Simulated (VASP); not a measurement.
## BaRh2: single point with PBE

BaRh2:

```
Ba Rh
1.0
     0.00000    3.95741    3.95741
     3.95741    0.00000    3.95741
     3.95741    3.95741    0.00000
Ba Rh
2 4
Direct
  0.50000 0.50000 0.50000
  0.75000 0.75000 0.75000
  0.12500 0.12500 0.62500
  0.12500 0.62500 0.12500
  0.12500 0.12500 0.12500
  0.62500 0.12500 0.12500
```

The cell comes from a database or a generator and needn't be the stable form of this composition.

- Program: VASP 6.6.1
- Task: single point
- Functional: PBE
- Potentials or basis: VASP PAW PBE potentials, release 64 (Ba_sv, Rh_pv)
- Cutoff: 520 eV
- k mesh: 5 × 5 × 5
- Occupations: methfessel-paxton, width 0.1 eV
- Spin: no spin polarisation
- Dipole correction: no
- Further INCAR settings: ALGO = Fast; EDIFF = 1e-06; NBANDS = 49

| Property | Result |
| --- | --- |
| Pressure | 1.5 GPa |
| Band gap on the k mesh | none (metal or under the smearing width) |

Levels at points of the mesh, in eV from the Fermi level:
| k point | band 38 | band 39 | band 40 | band 41 | band 42 | band 43 |
| --- | --- | --- | --- | --- | --- | --- |
| (0.00, 0.00, 0.00) | -0.23 | 0.58 | 0.58 | 1.38 | 1.38 | 1.38 |

It took 72 s on 1 thread of Intel(R) Xeon(R) 6975P-C (Granite Rapids) (shared host), peak memory 0.27 GiB.

The run has no spin-orbit coupling, so splittings on Ba are missing.
